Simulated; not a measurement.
NbB2:

```xyz
3
Lattice="3.0860 0.0000 0.0000 -1.5430 2.6726 0.0000 0.0000 0.0000 3.3060" Properties=species:S:1:pos:R:3 pbc="T T T"
Nb    0.0000    0.0000    0.0000
B     1.5430    0.8909    1.6530
B     0.0000    1.7817    1.6530
```

Base run:

```yaml
Program: an electronic-structure code
Functional: r2SCAN
Potentials_or_basis: built-in PAW
Cutoff: "500 eV (not typed: the program's choice for these potentials)"
k_mesh: 10 × 10 × 8
Occupations: fermi-dirac, width 0.05 eV
Spin: no spin polarisation
Hubbard_terms: Nb d U = 3 eV
```

Its results: band gap on the k mesh none (metal or under the smearing width); pressure 5.8 GPa.

Q: The run is repeated on the same cell with these changes: hubbard terms from Nb d U = 3 eV to Nb d U = 1 eV. What comes out?

A: Band gap on the k mesh none (metal or under the smearing width); pressure 5.1 GPa.

Caveats: U without spin polarisation on a metal has little footing; the PAW data sets come from PBE, with cores solved anew for the run's functional, which leaves a small shift of forces and pressure; the U is typed as a test and isn't derived for this compound.

Of two timed runs behind this (r2SCAN+U band structure; inputs of 3 atoms), the shorter took 4.7 s of wall time and the longer 4.9 s, on 2 threads of Arm Neoverse V1. The hosts were shared with other jobs. The program was a development build.
